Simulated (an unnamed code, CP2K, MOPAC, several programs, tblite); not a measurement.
Energy against volume for AlP (started from an entry of an open crystallographic database), at fixed shape and fractional coordinates, computed by several methods (PBE and r2SCAN, where shown, with plane waves in the unnamed code); the cell shown is that of r2SCAN. It is cubic, F-43m (No. 216); conventional cell a = 5.479 Å, 20.55 Å³ an atom. Al is surrounded by 4 P at 2.37 Å; P is surrounded by 4 Al at 2.37 Å. (Simulation; spin polarisation is off.) Energies count from each curve's lowest point; fits are third-order Birch-Murnaghan.

```
CELL_PARAMETERS angstrom
0.00000 2.73926 2.73926
2.73926 0.00000 2.73926
2.73926 2.73926 0.00000
ATOMIC_POSITIONS crystal
Al 0.00000 0.00000 0.00000
P 0.25000 0.25000 0.25000
```

GFN1-xTB (tblite), on the shape of the cell shown, as a cluster of 64 atoms at the zone centre:

| V (Å³/atom) | E (meV/atom) |
| --- | --- |
| 18.088 | 159.02 |
| 19.321 | 54.85 |
| 20.554 | 8.36 |
| 21.787 | 0.00 |
| 23.021 | 8.56 |

This method gives a far smaller gap than DFT in a full basis, or none.
The points scatter about the fit by more than 0.3 meV an atom, so no fit is quoted.

Problem. PBE/SZV (CP2K), on the shape of the cell shown, gives
```csv
V (Å³/atom),E (meV/atom)
18.088,221.56
19.321,89.86
20.554,21.28
21.787,0.00
23.021,14.19
```
What equilibrium volume and bulk modulus follow?

Solution. V₀ = 21.85 Å³ an atom and B₀ = 80 GPa.

PM7 (MOPAC), on the shape of the cell shown, as a cluster of 64 atoms at the zone centre:

| V (Å³/atom) | E (meV/atom) |
| --- | --- |
| 18.088 | 234.24 |
| 19.321 | 51.45 |
| 20.554 | 0.00 |
| 21.787 | 32.34 |
| 23.021 | 120.89 |

V₀ = 20.61 Å³ an atom and B₀ = 179 GPa.

Problem. r2SCAN, on the shape of its own relaxed cell, gives
```tsv
V (Å³/atom)	E (meV/atom)
19.321	23.53
19.938	5.66
20.554	0.00
21.171	4.84
21.787	18.69
```
What equilibrium volume and bulk modulus follow?

Solution. V₀ = 20.56 Å³ an atom and B₀ = 91 GPa.

PBE, on the shape of its own relaxed cell:
```csv
V (Å³/atom),E (meV/atom)
19.622,22.24
20.248,5.41
20.874,0.00
21.500,4.33
22.127,17.03
```
V₀ = 20.89 Å³ an atom and B₀ = 83 GPa.

Wall times, where recorded: PBE single point in the unnamed code (5 runs, 2 atoms), 0.45 to 0.51 s each on 2 threads; r2SCAN single point in the unnamed code (5 runs, 2 atoms), 1 to 1.1 s each on 2 threads. They ran on Arm Neoverse V2. The hosts were shared with other jobs. The unnamed code was a development build.
